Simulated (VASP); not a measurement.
# K (Pm-3m) in VASP: reference runs

How does K come out in PBE? The cell is run as given and disturbed.

Program: VASP 6.6.1. These are calculated values, not measurements. Logs are shortened: lines on timing, memory, paths and dates and some standing lists are left out, and cuts for length are marked.

### 1 Starting point

The structure is cubic, space group Pm-3m (No. 221). The conventional cell has a = 4.310 Å, b = 4.310 Å, c = 4.310 Å, α = 90.00°, β = 90.00°, γ = 90.00°. Around K (site symmetry m-3m) lie 6 K at 4.31 Å.

This isn't the form of K at room conditions, which is bcc.

### 2 Single point, PBE

The input, INCAR:

```
ALGO = Normal
EDIFF = 1E-7
ENCUT = 520
GGA = PE
ISIF = 2
ISMEAR = -1
LASPH = T
LCHARG = F
LREAL = F
LWAVE = F
NBANDS = 10
NELM = 100
PREC = Accurate
SIGMA = 0.05
```

The input, KPOINTS:

```
k-points
0
Gamma
  6 6 6
```

The input, POSCAR:

```
K
1.0
    4.3104394900      0.0000000000      0.0000000000
    0.0000000000      4.3104394900      0.0000000000
    0.0000000000      0.0000000000      4.3104394900
K
1
Direct
    0.0000000000      0.0000000000      0.0000000000
```

Potentials or basis: VASP PAW PBE potentials, release 64 (K_sv).

Started as:

```console
cat potpaw_PBE.64/K_sv/POTCAR > POTCAR
mpirun -np 1 vasp_std > vasp.out
```

OUTCAR:

```text
EDIFF = 1E-7
   ENCUT = 520
   GGA = PE
   ISIF = 2
   ISMEAR = -1
   LASPH = T
   LREAL = F
   NELM = 100
   PREC = Accurate

 ion  position               nearest neighbor table
   1  0.000  0.000  0.000-

  LATTYP: Found a simple cubic cell.
 ALAT       =     4.3104394900

  Lattice vectors:

 A1 = (   4.3104394900,   0.0000000000,   0.0000000000)
 A2 = (   0.0000000000,   4.3104394900,   0.0000000000)
 A3 = (   0.0000000000,   0.0000000000,   4.3104394900)

Analysis of symmetry for initial positions (statically):
=====================================================================
 Subroutine PRICEL returns:
 Original cell was already a primitive cell.

 Routine SETGRP: Setting up the symmetry group for a
 simple cubic supercell.

 Subroutine GETGRP returns: Found 48 space group operations
 (whereof 48 operations were pure point group operations)
 out of a pool of 48 trial point group operations.

The static configuration has the point symmetry O_h .

Analysis of symmetry for dynamics (positions and initial velocities):
=====================================================================
 Subroutine PRICEL returns:
 Original cell was already a primitive cell.

 Routine SETGRP: Setting up the symmetry group for a
 simple cubic supercell.

 Subroutine GETGRP returns: Found 48 space group operations
 (whereof 48 operations were pure point group operations)
 out of a pool of 48 trial point group operations.

The dynamic configuration has the point symmetry O_h .

 Subroutine INISYM returns: Found 48 space group operations
 (whereof 48 operations are pure point group operations),
 and found     1 'primitive' translations

----------------------------------------------------------------------------------------

                                     Primitive cell

  volume of cell :      80.0875

  direct lattice vectors                    reciprocal lattice vectors
     4.310439490  0.000000000  0.000000000     0.231994905  0.000000000  0.000000000
     0.000000000  4.310439490  0.000000000     0.000000000  0.231994905  0.000000000
     0.000000000  0.000000000  4.310439490     0.000000000  0.000000000  0.231994905

  length of vectors
     4.310439490  4.310439490  4.310439490     0.231994905  0.231994905  0.231994905

  position of ions in fractional coordinates (direct lattice)
     0.000000000  0.000000000  0.000000000

  ion indices of the primitive-cell ions
   primitive index   ion index
                 1           1

----------------------------------------------------------------------------------------

 KPOINTS: k-points

Automatic generation of k-mesh.
 Grid dimensions read from file:
 generate k-points for:    6    6    6

 Generating k-lattice:

  Cartesian coordinates                     Fractional coordinates (reciprocal lattice)
     0.038665818  0.000000000  0.000000000     0.166666667  0.000000000  0.000000000
     0.000000000  0.038665818  0.000000000     0.000000000  0.166666667  0.000000000
     0.000000000  0.000000000  0.038665818     0.000000000  0.000000000  0.166666667

  Length of vectors
     0.038665818  0.038665818  0.038665818

  Shift w.r.t. Gamma in fractional coordinates (k-lattice)
     0.000000000  0.000000000  0.000000000

 Subroutine IBZKPT returns following result:
 ===========================================

 Found     20 irreducible k-points:

 Following reciprocal coordinates:
            Coordinates               Weight
  0.000000  0.000000  0.000000      1.000000
  0.166667  0.000000  0.000000      6.000000
  0.333333  0.000000  0.000000      6.000000
  0.500000  0.000000  0.000000      3.000000
  0.166667  0.166667  0.000000     12.000000
  0.333333  0.166667  0.000000     24.000000
[... 12 lines left out ...]
  0.500000  0.500000  0.333333      6.000000
  0.500000  0.500000  0.500000      1.000000
   k-points           NKPTS =     20   k-points in BZ     NKDIM =     20   number of bands    NBANDS=     10
   number of dos      NEDOS =    301   number of ions     NIONS =      1
   total plane-waves  NPLWV =  32768
   dimension x,y,z NGX =    32 NGY =   32 NGZ =   32
   dimension x,y,z NGXF=    64 NGYF=   64 NGZF=   64
   ions per type =               1
   NGX,Y,Z   is equivalent  to a cutoff of  12.34, 12.34, 12.34 a.u.
   NGXF,Y,Z  is equivalent  to a cutoff of  24.68, 24.68, 24.68 a.u.
 SYSTEM =  unknown system
   PREC   = accura    normal or accurate (medium, high low for compatibility)
   ISTART =      0    job   : 0-new  1-cont  2-samecut
   ICHARG =      2    charge: 1-file 2-atom 10-const
   ISPIN  =      1    spin polarized calculation?
   LNONCOLLINEAR =      F non collinear calculations
   LSORBIT =      F    spin-orbit coupling
   LASPH  =      T    aspherical Exc in radial PAW
   ENCUT  =  520.0 eV  38.22 Ry    6.18 a.u.   8.01  8.01  8.01*2*pi/ulx,y,z
   NELM   =    100;   NELMIN=  2; NELMDL= -5     # of ELM steps
   EDIFF  = 0.1E-06   stopping-criterion for ELM
   LREAL  =      F    real-space projection
   EDIFFG = 0.1E-05   stopping-criterion for IOM
   NSW    =      0    number of steps for IOM
   IBRION =     -1    ionic relax: 0-MD 1-quasi-New 2-CG
   NFREE  =      0    steps in history (QN), initial steepest desc. (CG)
   ISIF   =      2    stress and relaxation
   ISYM   =      2    0-nonsym 1-usesym 2-fastsym
   POTIM  = 0.5000    time-step for ionic-motion
   TEBEG  =    0.0;   TEEND  =   0.0 temperature during run
   PSTRESS=    0.0 pullay stress
   NELECT =       9.0000    total number of electrons
   NUPDOWN=      -1.0000    fix difference up-down
   EMIN   =  10.00;   EMAX   =-10.00  energy-range for DOS
   EFERMI =   0.00;   METHOD = LEGACY
   ISMEAR =    -1;   SIGMA  =   0.05  broadening in eV -4-tet -1-fermi 0-gaus
   EFERMI_NEDOS =   21; number of points for ismear=-14 and -15
   IALGO  =     38    algorithm
   IMIX   =      4    mixing-type and parameters
     AMIX     =   0.40;   BMIX     =  1.00
     AMIX_MAG =   1.60;   BMIX_MAG =  1.00
  volume/ion in A,a.u.               =      80.09       540.46
  Fermi-wavevector in a.u.,A,eV,Ry     =   0.790013  1.492908  8.491671  0.624120
  Thomas-Fermi vector in A             =   1.895269
   LORBIT       =      0    0 simple, 1 ext, 2 COOP (PROOUT), +10 PAW based schemes
   GGA     = PE    functional components
   LHFCALC =     F    Hartree Fock is set to
   AEXX    =    0.0000 exact exchange contribution
   IVDW    =     0    specifies the selected vdW correction
   LEPSILON=     F    determine dielectric tensor
   LRPA    =     F    only Hartree local field effects (RPA)
 non-spin polarized calculation
  energy-cutoff  :      520.00
  volume of cell :       80.09
 maximum number of plane-waves:      2178
   NGX = 17   NGY = 17   NGZ = 17

 number of electron       9.0000003 magnetization

 Free energy of the ion-electron system (eV)
  ---------------------------------------------------
  ext. energy  EPLUGINS =         0.00000000
  ---------------------------------------------------
  free energy    TOTEN  =        -0.93909490 eV

  energy without entropy =       -0.92912669  energy(sigma->0) =       -0.93411080

 E-fermi :  -0.2064     XC(G=0):  -5.4402

 val. band max:       -0.3176067749   @ k =   0.5000   0.0000   0.0000
 cond. band min:      -0.2041901918   @ k =   0.3333   0.3333   0.1667
 fundamental gap:      0.1134165831
 Fermi energy:        -0.2063934094

 k-point     1 :       0.0000    0.0000    0.0000
  band No.  band energies     occupation
      1     -32.6151      2.00000
      2     -16.0566      2.00000
      3     -16.0566      2.00000
      4     -16.0566      2.00000
      5      -2.3182      2.00000
      6       2.6201      0.00000
      7       2.6201      0.00000
      8       5.8659      0.00000
      9       5.8664      0.00000
     10       5.8694      0.00000

 k-point     2 :       0.1667    0.0000    0.0000
  band No.  band energies     occupation
      1     -32.6140      2.00000
      2     -16.0776      2.00000
      3     -16.0549      2.00000
      4     -16.0549      2.00000
      5      -2.0635      2.00000
      6       2.3018      0.00000
      7       2.7451      0.00000
      8       5.1284      0.00000
      9       5.1284      0.00000
     10       5.4177      0.00000

 k-point     3 :       0.3333    0.0000    0.0000
  band No.  band energies     occupation
      1     -32.6120      2.00000
      2     -16.1192      2.00000
      3     -16.0514      2.00000
      4     -16.0514      2.00000
      5      -1.3332      2.00000
      6       1.1645      0.00000
      7       3.0406      0.00000
      8       4.5689      0.00000
      9       4.5689      0.00000
     10       5.7056      0.00000

 k-point     4 :       0.5000    0.0000    0.0000
  band No.  band energies     occupation
      1     -32.6110      2.00000
      2     -16.1398      2.00000
      3     -16.0496      2.00000
      4     -16.0496      2.00000
      5      -0.3176      1.80482
      6      -0.0868      0.16752
      7       3.2225      0.00000
      8       4.3702      0.00000
      9       4.3702      0.00000
     10       6.0096      0.00000

 k-point     5 :       0.1667    0.1667    0.0000
  band No.  band energies     occupation
      1     -32.6130      2.00000
      2     -16.0764      2.00000
      3     -16.0749      2.00000
      4     -16.0531      2.00000
      5      -1.8128      2.00000
      6       2.3798      0.00000
      7       2.5602      0.00000
      8       4.3098      0.00000
      9       5.0358      0.00000
     10       5.5533      0.00000

 k-point     6 :       0.3333    0.1667    0.0000
  band No.  band energies     occupation
      1     -32.6110      2.00000
      2     -16.1169      2.00000
      3     -16.0717      2.00000
      4     -16.0496      2.00000
      5      -1.0940      2.00000
      6       1.3495      0.00000
      7       2.8684      0.00000
      8       3.9692      0.00000
      9       4.6486      0.00000
     10       5.5230      0.00000
[... 131 lines left out ...]
 k-point    17 :       0.3333    0.3333    0.3333
  band No.  band energies     occupation
      1     -32.6060      2.00000
      2     -16.1066      2.00000
      3     -16.1046      2.00000
      4     -16.1046      2.00000
      5       0.3929      0.00001
      6       2.2787      0.00000
      7       2.2787      0.00000
      8       3.1284      0.00000
      9       3.9761      0.00000
     10       3.9761      0.00000

 k-point    18 :       0.5000    0.3333    0.3333
  band No.  band energies     occupation
      1     -32.6050      2.00000
      2     -16.1247      2.00000
      3     -16.1036      2.00000
      4     -16.1024      2.00000
      5       1.0911      0.00000
      6       1.5594      0.00000
      7       2.4042      0.00000
      8       3.5973      0.00000
      9       3.6864      0.00000
     10       4.0570      0.00000

 k-point    19 :       0.5000    0.5000    0.3333
  band No.  band energies     occupation
      1     -32.6040      2.00000
      2     -16.1223      2.00000
      3     -16.1223      2.00000
      4     -16.1008      2.00000
      5       1.5871      0.00000
      6       1.9832      0.00000
      7       1.9832      0.00000
      8       3.1436      0.00000
      9       4.1775      0.00000
     10       4.1775      0.00000

 k-point    20 :       0.5000    0.5000    0.5000
  band No.  band energies     occupation
      1     -32.6030      2.00000
      2     -16.1199      2.00000
      3     -16.1199      2.00000
      4     -16.1199      2.00000
      5       2.0234      0.00000
      6       2.0234      0.00000
      7       2.0234      0.00000
      8       3.9765      0.00000
      9       3.9999      0.00000
     10       3.9999      0.00000

------------------------ aborting loop because EDIFF is reached ----------------------------------------

  FORCE on cell =-STRESS in cart. coord.  units (eV):
  Direction    XX          YY          ZZ          XY          YZ          ZX
  --------------------------------------------------------------------------------------
  -------------------------------------------------------------------------------------
  Total       -0.0189661     -0.0189661     -0.0189661      0.0000000      0.0000000      0.0000000
  in kB       -0.3794234     -0.3794234     -0.3794234      0.0000000      0.0000000      0.0000000
  external PRESSURE =      -0.3794234 kB  Pullay stress =       0.0000000 kB

 VOLUME and BASIS-vectors are now :
 -----------------------------------------------------------------------------
  energy-cutoff  :      520.00
  volume of cell :       80.09
      direct lattice vectors                 reciprocal lattice vectors
     4.310439490  0.000000000  0.000000000     0.231994905  0.000000000  0.000000000
     0.000000000  4.310439490  0.000000000     0.000000000  0.231994905  0.000000000
     0.000000000  0.000000000  4.310439490     0.000000000  0.000000000  0.231994905

 POSITION                                       TOTAL-FORCE (eV/Angst)
 -----------------------------------------------------------------------------------
      0.00000      0.00000      0.00000         0.000000      0.000000      0.000000
 -----------------------------------------------------------------------------------
    total drift:                                0.000000      0.000000      0.000000

  FREE ENERGIE OF THE ION-ELECTRON SYSTEM (eV)
  ---------------------------------------------------
  free  energy   TOTEN  =        -0.9390949026 eV

  energy  without entropy=       -0.9291266878  energy(sigma->0) =       -0.93411080
```

Wall time 19 s (1 thread of AMD EPYC 7R43 (Zen 3), shared host); peak memory 0.13 GiB.

Results:

* Free energy: -0.9391 eV
* Pressure: 0.0 GPa
* Band gap on the k mesh: none (metal or under the smearing width)

(Part 1 of 2 ends here.)
